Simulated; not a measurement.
# TaN (Fm-3m): a series of runs

The runs below take TaN through band structure, phonons, elastic constants, density of states, with PBEsol.

All numbers are computed with an electronic-structure code; they aren't measurements. Logs are shortened: lines on timing, memory, paths and dates and some standing lists are left out, and cuts for length are marked.

### Step 1. Starting point

The structure is cubic, space group Fm-3m (No. 225). The conventional cell has a = 4.423 Å, b = 4.423 Å, c = 4.423 Å, α = 90.00°, β = 90.00°, γ = 90.00°. Around Ta (site symmetry m-3m) lie 6 N at 2.21 Å. Around N (site symmetry m-3m) lie 6 Ta at 2.21 Å.

The cell comes from a database or a generator and needn't be the stable form of this composition.

### Step 2. Band structure, PBEsol, spin-orbit coupling, no magnetisation

input.yaml reads:

```yaml
crystal:
  lattice:
    - [0.0, 2.211323, 2.211323]
    - [2.211323, 0.0, 2.211323]
    - [2.211323, 2.211323, 0.0]
  atoms:
    - { symbol: Ta, position: [0.5, 0.5, 0.5] }
    - { symbol: "N", position: [0.0, 0.0, 0.0] }
hamiltonian:
  xc: pbesol
  pseudopotentials: { kind: paw_fr }
magnetization:
  noncollinear: true
  spin_orbit: true
kpoints:
  mp_grid: { grid: [10, 10, 10] }
  band_path:
    path:
      - [[0.0, 0.0, 0.0], [0.5, 0.0, 0.5], [0.5, 0.25, 0.75], [0.375, 0.375, 0.75], [0.0, 0.0, 0.0], [0.5, 0.5, 0.5], [0.625, 0.25, 0.625], [0.5, 0.25, 0.75], [0.5, 0.5, 0.5], [0.375, 0.375, 0.75]]
      - [[0.625, 0.25, 0.625], [0.5, 0.0, 0.5]]
    npoints: 14
scf:
  occupations: { method: fermi_dirac, width: 0.05 }
  n_extra_bands: 6
output:
  forces: true
  stress: true
  eigenvalues: true
  fatbands: false
  write_density: true
  write_potential: true
  elf: true
  volumetric_format: npy
```

Potentials or basis: built-in PAW.

Started as:

```bash
$ dft run input.yaml --threads 2 --pin off --max-ram 5632MiB --backend cpu --events-out ev --progress --plain --runs-dir out
```

The program printed:

```text
Warning: RAYON_NUM_THREADS=2 ignored (pool sized by the plan → 2); use --threads N
scf.n_extra_bands = 6 over 18 filled bands (N_el = 18.0): the run solves 24 bands
Engine: dft, aarch64-unknown-linux-gnu
Pseudopotentials: kind: paw_fr
Pseudopotential: Ta, paw_fr, valence charge 13, recommended cutoff 420 eV (normal), Ta.paw#standard-fr
Pseudopotential: N, paw_fr, valence charge 5, recommended cutoff 420 eV (normal), N.paw#standard-fr
Functional definition: PBEsol
  exchange = pbesol_x
  correlation = pbesol_c
non-collinear run that drives no moment, with spin-orbit: no starting moment large enough to seed its density (crystal.atoms[].spin), no starting occupations that ask for one, no magnetisation constraint and no magnetic field, so the semilocal B_xc is pinned to zero
Crystal: 2 atoms, lattice volume = 21.627 Å³
Basis set: ecut = 420 eV, 411 PW (Γ), exchange–correlation on 48×48×48 points (8 copies of the dense FFT grid, shifted against one another)
Bands: 24, of which v1, the nominal top of the filled ones, is band 18 counted from 1 (17 counted from 0)
Symmetry: 48 space group operations + 48 with time reversal
Magnetic group: BNS 225.117 (UNI 1619), of the structure as read, at distance tolerance 2.8e-5 Å
k-points: 47 of 1000
Projection manifold: j_resolved (fully-relativistic pseudo-atomic orbitals)
Non-local potential: Ta, projectors of the file, l = 0: 3, l = 1: 4, l = 2: 4, l = 3: 2
Non-local potential: N, projectors of the file, l = 0: 2, l = 1: 4, l = 2: 2
PAW form: soft (Blöchl's): semilocal exchange-correlation on the pseudo side does not see the compensation charge
PAW frozen core: Ta, regenerated for the run's functional, and the local potential with it (the file was generated under x = pbe(κ = 0.804, μ = 0.2195149727645171), c = pbe(β = 0.06672455060314922))
PAW frozen core: N, regenerated for the run's functional, and the local potential with it (the file was generated under x = pbe(κ = 0.804, μ = 0.2195149727645171), c = pbe(β = 0.06672455060314922))
PAW one-centre angular grid: Ta, 590 points (default); XC on 64 Gauss nodes
PAW one-centre angular grid: N, 110 points (default); XC on 64 Gauss nodes
Initial density: superposition of atomic densities (chi_scale 0.1, normalization cell, long waves kept (reshape's long-wave potential 0.00 eV rms))
Initial wavefunctions: pseudopotential atomic-orbital guess
Functional: x = pbesol(κ = 0.804, μ = 0.12345679012345678), c = pbesol(β = 0.046)
SCF iter   1: F=—  HF=-10209.196657 eV  |F-HF|=—  |Δ(HF+E_count)|=         —  Δρ=4.44e-2  dr2=3.94e-1  dr2_m=0.00e0 (ungated)  ethr=3.10e-3  |M|=0.00e0 ∫|m|=0.00e0 μB  |m|>n=0.0e0 m-floor=0.0e0 τ_xc=0.0e0  β_m=0.30  ⟨swp⟩=5.6  Hψ=2717  notcnv=0
preconditioner: auto → none  [metal: Δε(μ)=0.107 eV  Ē_g=10.567 eV  σ=0.050 eV  W_gap=0.45  n_scr=8 (ndim 8)  ℏωp=25.3 eV  f_vac=0.000  D(μ)=0.65/eV (n_scr^D=0)  sad-step TF]
SCF iter   2: F=—  HF=-10209.150994 eV  |F-HF|=—  |Δ(HF+E_count)|=   4.57e-2  Δρ=3.10e-2  dr2=1.38e-1  dr2_m=0.00e0 (ungated)  ethr=2.19e-3  |M|=0.00e0 ∫|m|=0.00e0 μB  |m|>n=0.0e0 m-floor=0.0e0 τ_xc=0.0e0  β_m=0.54  ⟨swp⟩=1.2  Hψ=761  notcnv=0  defer=8
SCF iter   3: F=—  HF=-10209.146098 eV  |F-HF|=—  |Δ(HF+E_count)|=   4.90e-3  Δρ=8.90e-3  dr2=1.65e-2  dr2_m=0.00e0 (ungated)  ethr=7.68e-4  |M|=0.00e0 ∫|m|=0.00e0 μB  |m|>n=0.0e0 m-floor=0.0e0 τ_xc=0.0e0  β_m=0.55  ⟨swp⟩=2.1  Hψ=746  notcnv=0  defer=40
SCF iter   4: F=—  HF=-10209.143221 eV  |F-HF|=—  |Δ(HF+E_count)|=   2.88e-3  Δρ=1.34e-3  dr2=1.71e-4  dr2_m=0.00e0 (ungated)  ethr=9.17e-5  |M|=0.00e0 ∫|m|=0.00e0 μB  |m|>n=0.0e0 m-floor=0.0e0 τ_xc=0.0e0  β_m=0.68  ⟨swp⟩=2.0  Hψ=867  notcnv=0  defer=42
SCF iter   5: F=—  HF=-10209.143234 eV  |F-HF|=—  |Δ(HF+E_count)|=   1.31e-5  Δρ=1.30e-4  dr2=1.49e-6  dr2_m=0.00e0 (ungated)  ethr=9.53e-7  |M|=0.00e0 ∫|m|=0.00e0 μB  |m|>n=0.0e0 m-floor=0.0e0 τ_xc=0.0e0  β_m=0.67  ⟨swp⟩=2.0  Hψ=789  notcnv=0  defer=42
SCF iter   6: F=—  HF=-10209.143233 eV  |F-HF|=—  |Δ(HF+E_count)|=   1.46e-6  Δρ=3.14e-5  dr2=6.70e-8  dr2_m=0.00e0 (ungated)  ethr=5.56e-10  |M|=0.00e0 ∫|m|=0.00e0 μB  |m|>n=0.0e0 m-floor=0.0e0 τ_xc=0.0e0  β_m=0.71  ⟨swp⟩=11.7  Hψ=4208  notcnv=0
SCF iter   7: F=-10209.143233 eV  HF=-10209.143233 eV  |F-HF|=2.29e-10  |Δ(HF+E_count)|=   2.39e-8  Δρ=6.41e-6  dr2=2.79e-9  dr2_m=0.00e0 (ungated)  ethr=3.72e-10  |M|=0.00e0 ∫|m|=0.00e0 μB  |m|>n=0.0e0 m-floor=0.0e0 τ_xc=0.0e0  ⟨swp⟩=5.8  Hψ=3250  notcnv=0
SCF 1 converged in 7 iterations: F = -10209.143233 eV  dr2 = 2.79e-9
NSCF: frozen V_eff on 142 k-points
SCF converged after 7 iterations
Magnetization: |M| = 0.0000 μB,  M = (+0.0000, +0.0000, +0.0000) μB
Absolute magnetization: 0.0000 μB (∫|m|)
  site 0: m = (+0.0000, +0.0000, +0.0000) μB, |m| = 0.0000 μB  (R = 0.91 Å)
  site 1: m = (+0.0000, +0.0000, +0.0000) μB, |m| = 0.0000 μB  (R = 0.91 Å)
Free energy (F): -10209.143233 eV
Harris-Foulkes:  -10209.143233 eV  (|F-HF|=2.29e-10)
Internal energy: -10209.137055 eV  (E = F + TS)
E sigma→0 (E₀):  -10209.140144 eV
Entropy (-TS):   -0.006178 eV (-3.089 meV/atom)
Fermi energy:    21.165756 eV
--- Per-component energies (eV) ---
  E_band       = -55.671497
  E_kinetic    = 498.953255
  E_local      = -596.357844  (includes V_loc(G=0)·N_el)
  E_nonlocal   = 59.163797
  E_hartree    = 198.978598
  E_xc         = -277.315868
  E_vxc        = -281.133280  (∫ρ·V_xc dr)
  E_paw        = -8414.185496  (= ΣΔE_a)
  E_vpaw       = -134.254528  (= ΣTr[D̂ρ^β])
  E_aug_tail   = 0.000146  (compensation charges beyond the density's cutoff)
  E_ewald      = -1678.620117
  E_core_change = 0.246475  (= ΣΔE_core)
  E_smearing   = -0.006178  (= −TS)
  E_closure    = 0.000000  (closes the sum)
  Σ components = -10209.143233   (vs F -10209.143233, Δ=0.00e0)
--- Forces (eV/Å), atoms counted from 1 ---
  atom   1  Ta     0.00000000     0.00000000     0.00000000
  atom   2  N     -0.00000000     0.00000000     0.00000000
  max |Σ_I F_I| component: 1.10e-29 eV/Å
--- Stress (GPa, compression-positive) ---
      -10.804133       0.000000      -0.000000
       -0.000000     -10.804133       0.000000
        0.000000       0.000000     -10.804133
  P = ⅓ Tr σ = -10.8041 GPa (-108.041 kbar)
--- Band table (eV; the first three rows and the last of 47) ---
  k-point 0: bands = ["-48.1538", "-48.1538", "-20.9171", "-20.9171", "-12.0665", "-12.0665", "-12.0665", "-12.0665", "2.4994", "2.4994", "17.2552", "17.2552", "17.4617", "17.4617", "17.4617", "17.4617", "18.9263", "18.9263", "18.9263", "18.9263", "19.3021", "19.3021", "21.2376", "21.2376"]
  k-point 1: bands = ["-48.1488", "-48.1488", "-20.9350", "-20.9350", "-12.1421", "-12.1421", "-12.0756", "-12.0756", "2.7342", "2.7342", "16.2780", "16.2780", "16.6399", "16.6399", "16.6701", "16.6701", "19.3060", "19.3060", "19.3454", "19.3454", "19.6698", "19.6698", "22.1267", "22.1267"]
  k-point 2: bands = ["-48.1356", "-48.1356", "-20.9819", "-20.9819", "-12.3324", "-12.3324", "-12.0992", "-12.0992", "3.3745", "3.3745", "14.4689", "14.4689", "15.4611", "15.4611", "15.4887", "15.4887", "19.9171", "19.9171", "20.1777", "20.1777", "20.3727", "20.3727", "23.9615", "23.9615"]
  k-point 46: bands = ["-48.0834", "-48.0834", "-21.1561", "-21.1561", "-12.6846", "-12.6846", "-12.5023", "-12.5023", "4.3234", "4.3234", "13.9583", "13.9583", "14.1966", "14.1966", "14.7433", "14.7433", "19.8556", "19.8556", "22.0450", "22.0450", "24.4436", "24.4436", "25.0976", "25.0976"]
```

rho_z.tsv:

```text
# z_ang	rho[e/angstrom^3]	m_x[e/angstrom^3]	m_y[e/angstrom^3]	m_z[e/angstrom^3]	m_norm[e/angstrom^3]
# format = dft-planar-average/11
# lattice	0.000000000	2.211323000	2.211323000
# lattice	2.211323000	0.000000000	2.211323000
# lattice	2.211323000	2.211323000	0.000000000
# sites	2
# site	73	2.211323000	2.211323000	2.211323000
# site	7	0.000000000	0.000000000	0.000000000
0.000000	7.451500e-1	0.000000e0	0.000000e0	0.000000e0	0.000000e0
0.130303	7.355138e-1	0.000000e0	0.000000e0	0.000000e0	0.000000e0
0.260607	7.068488e-1	0.000000e0	0.000000e0	0.000000e0	0.000000e0
0.390910	6.669647e-1	0.000000e0	0.000000e0	0.000000e0	0.000000e0
0.521214	6.380435e-1	0.000000e0	0.000000e0	0.000000e0	0.000000e0
0.651517	6.463177e-1	0.000000e0	0.000000e0	0.000000e0	0.000000e0
[... 16 lines left out ...]
2.866676	7.068488e-1	0.000000e0	0.000000e0	0.000000e0	0.000000e0
2.996980	7.355138e-1	0.000000e0	0.000000e0	0.000000e0	0.000000e0
```

Wall time 8.8 s (2 threads of Arm Neoverse V1, shared host); peak memory 0.4 GiB.

What came out:

| Quantity | Value |
| --- | --- |
| Free energy | -10209.1432 eV |
| Pressure | -10.8 GPa |
| Band gap on the k mesh | none (metal or under the smearing width) |

Levels at the corners of the path, in eV from the Fermi level:
| point | band 15 | band 16 | band 17 | band 18 | band 19 | band 20 | band 21 | band 22 |
| --- | --- | --- | --- | --- | --- | --- | --- | --- |
| Γ | -3.70 | -3.70 | -2.24 | -2.24 | -2.24 | -2.24 | -1.86 | -1.86 |
| X | -4.73 | -4.73 | -4.40 | -4.40 | 2.01 | 2.01 | 3.15 | 3.15 |
| W | -6.46 | -6.46 | -0.28 | -0.28 | -0.14 | -0.14 | 3.31 | 3.31 |
| K | -6.06 | -6.06 | -2.22 | -2.22 | 2.25 | 2.25 | 2.60 | 2.60 |
| Γ | -3.70 | -3.70 | -2.24 | -2.24 | -2.24 | -2.24 | -1.86 | -1.86 |
| L | -7.44 | -7.44 | 1.69 | 1.69 | 1.76 | 1.76 | 2.17 | 2.17 |
| U | -6.06 | -6.06 | -2.22 | -2.22 | 2.25 | 2.25 | 2.60 | 2.60 |
| W | -6.46 | -6.46 | -0.28 | -0.28 | -0.14 | -0.14 | 3.31 | 3.31 |
| L | -7.44 | -7.44 | 1.69 | 1.69 | 1.76 | 1.76 | 2.17 | 2.17 |
| K | -6.06 | -6.06 | -2.22 | -2.22 | 2.25 | 2.25 | 2.60 | 2.60 |
| U | -6.06 | -6.06 | -2.22 | -2.22 | 2.25 | 2.25 | 2.60 | 2.60 |
| X | -4.73 | -4.73 | -4.40 | -4.40 | 2.01 | 2.01 | 3.15 | 3.15 |

Caveat: the pressure holds a Pulay correction of +0.5 GPa for the finite cutoff; the PAW data sets come from PBE, with cores solved anew for the run's functional, which leaves a small shift of forces and pressure.

(Part 1 of 2 ends here.)
